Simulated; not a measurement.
CrB: levels along high-symmetry lines

```
Cr B
1.0
     1.45170   -3.89914    0.00000
     1.45170    3.89914    0.00000
     0.00000    0.00000    2.90195
Cr B
2 2
Direct
  0.85462 0.14538 0.25000
  0.14538 0.85462 0.75000
  0.56494 0.43506 0.25000
  0.43506 0.56494 0.75000
```

Atom numbers follow the list: Cr1, Cr2, B3, B4.

Structure from Materials Project entry mp-260 (possibly hypothetical), not relaxed further.

Spin polarisation is left out, and whether a magnetic state lies lower isn't shown here.

The calculation used an electronic-structure code, DFT, LDA, all-electron LAPW, scalar-relativistic.

Numerical set-up: a Γ-centred 15×15×14 k mesh, Fermi–Dirac smearing of 0.05 eV, basis error target 0.5 meV/atom, no spin polarisation.

Points in fractions of the reciprocal vectors of this cell: Γ (0, 0, 0), Y (-0.5, 0.5, 0), C0 (-0.285, 0.715, 0), Σ0 (0.285, 0.285, 0), Z (0, 0, 0.5), A0 (0.285, 0.285, 0.5), E0 (-0.285, 0.715, 0.5), T (-0.5, 0.5, 0.5). The path joins them by straight lines in the order Γ–Y–C0–Σ0–Γ–Z–A0–E0–T; legs that retrace an earlier one aren't tabulated. Energies are in eV from the Fermi level.

Task: Metal or insulator at this level of theory?

Result: No gap opens: metallic or semimetallic.

Task: Tabulate bands 17 to 21, counted from the lowest band of the run, along the path.

Result: 
| k (1/Å) | point | band 17 | band 18 | band 19 | band 20 | band 21 |
| --- | --- | --- | --- | --- | --- | --- |
| 0.00 | Γ | -1.88 | -0.78 | -0.27 | -0.14 | 0.41 |
| 0.12 |  | -1.90 | -0.74 | -0.30 | -0.17 | 0.44 |
| 0.23 |  | -1.96 | -0.62 | -0.36 | -0.23 | 0.50 |
| 0.35 |  | -1.99 | -0.44 | -0.41 | -0.27 | 0.38 |
| 0.46 |  | -2.01 | -0.51 | -0.30 | -0.13 | 0.33 |
| 0.58 |  | -2.07 | -0.57 | -0.30 | 0.23 | 0.34 |
| 0.69 |  | -2.17 | -0.60 | -0.29 | 0.39 | 0.63 |
| 0.81 | Y | -2.21 | -0.62 | -0.29 | 0.42 | 0.81 |
| 0.94 |  | -2.23 | -0.55 | -0.33 | 0.38 | 0.77 |
| 1.07 |  | -2.30 | -0.47 | -0.39 | 0.26 | 0.70 |
| 1.21 |  | -2.44 | -0.72 | -0.20 | 0.06 | 0.67 |
| 1.34 |  | -2.43 | -1.02 | -0.19 | -0.07 | 0.71 |
| 1.47 |  | -2.17 | -1.32 | -0.44 | -0.06 | 0.79 |
| 1.60 |  | -1.87 | -1.57 | -0.67 | -0.19 | 0.90 |
| 1.74 | C0 | -1.75 | -1.55 | -0.84 | -0.43 | 0.89 |
| 1.86 |  | -1.85 | -1.52 | -0.77 | -0.43 | 0.87 |
| 1.98 |  | -2.01 | -1.56 | -0.55 | -0.30 | 0.86 |
| 2.11 |  | -2.13 | -1.59 | -0.39 | -0.17 | 0.83 |
| 2.23 |  | -2.13 | -1.59 | -0.39 | -0.17 | 0.83 |
| 2.35 |  | -2.01 | -1.56 | -0.55 | -0.30 | 0.86 |
| 2.47 |  | -1.85 | -1.52 | -0.77 | -0.43 | 0.87 |
| 2.60 | Σ0 | -1.75 | -1.55 | -0.84 | -0.43 | 0.89 |
| 2.77 |  | -1.85 | -1.14 | -1.00 | -0.83 | 0.78 |
| 2.95 |  | -1.80 | -1.25 | -1.11 | -0.75 | 0.57 |
| 3.13 |  | -1.59 | -1.58 | -1.18 | -0.37 | 0.20 |
| 3.30 |  | -1.70 | -1.25 | -1.15 | -0.42 | 0.08 |
| 3.48 |  | -1.44 | -1.06 | -1.01 | -0.84 | 0.39 |
| 3.65 |  | -1.64 | -0.85 | -0.80 | -0.45 | 0.59 |
| 3.83 | Γ | -1.88 | -0.78 | -0.27 | -0.14 | 0.41 |
| 3.98 |  | -1.94 | -0.94 | -0.20 | -0.13 | 0.42 |
| 4.14 |  | -2.13 | -1.33 | -0.08 | 0.00 | 0.47 |
| 4.29 |  | -2.43 | -1.85 | 0.07 | 0.26 | 0.55 |
| 4.45 |  | -2.59 | -2.38 | 0.32 | 0.53 | 0.66 |
| 4.60 |  | -2.85 | -2.64 | 0.64 | 0.74 | 0.77 |
| 4.76 |  | -2.99 | -2.73 | 0.86 | 0.87 | 0.94 |
| 4.91 | Z | -2.84 | -2.84 | 0.91 | 0.91 | 1.09 |
| 5.09 |  | -2.89 | -2.89 | 0.92 | 0.92 | 1.12 |
| 5.26 |  | -2.96 | -2.96 | 0.95 | 0.95 | 1.16 |
| 5.44 |  | -2.93 | -2.93 | 1.00 | 1.00 | 1.17 |
| 5.62 |  | -2.77 | -2.77 | 1.04 | 1.04 | 1.14 |
| 5.79 |  | -2.57 | -2.57 | 1.06 | 1.06 | 1.08 |
| 5.97 |  | -2.43 | -2.43 | 0.98 | 0.98 | 1.03 |
| 6.14 | A0 | -2.41 | -2.41 | 0.78 | 0.78 | 0.98 |
| 6.27 |  | -2.41 | -2.41 | 0.86 | 0.86 | 1.01 |
| 6.39 |  | -2.42 | -2.42 | 0.93 | 0.93 | 1.06 |
| 6.51 |  | -2.42 | -2.42 | 0.97 | 0.97 | 1.10 |
| 6.64 |  | -2.42 | -2.42 | 0.97 | 0.97 | 1.10 |
| 6.76 |  | -2.42 | -2.42 | 0.93 | 0.93 | 1.06 |
| 6.88 |  | -2.41 | -2.41 | 0.86 | 0.86 | 1.01 |
| 7.00 | E0 | -2.41 | -2.41 | 0.78 | 0.78 | 0.98 |
| 7.14 |  | -2.41 | -2.41 | 0.52 | 0.52 | 0.96 |
| 7.27 |  | -2.36 | -2.36 | 0.15 | 0.15 | 0.95 |
| 7.40 |  | -2.16 | -2.16 | -0.29 | -0.29 | 0.94 |
| 7.54 |  | -1.84 | -1.84 | -0.76 | -0.76 | 0.88 |
| 7.67 |  | -1.56 | -1.56 | -1.09 | -1.09 | 0.76 |
| 7.80 |  | -1.83 | -1.83 | -0.85 | -0.85 | 0.53 |
| 7.94 | T | -2.09 | -2.09 | -0.65 | -0.65 | 0.36 |

The run behind this (4 atoms in its input) needed 4.1 min (wall time) on one thread of Arm Neoverse V1, with a peak memory of 1.7 GiB. Launch command: `dft run input.yaml --threads 1 --pin off --max-ram 4096MiB --backend cpu --events-out ev --progress --plain --runs-dir out`. The host was shared with other jobs. The program was a development build.
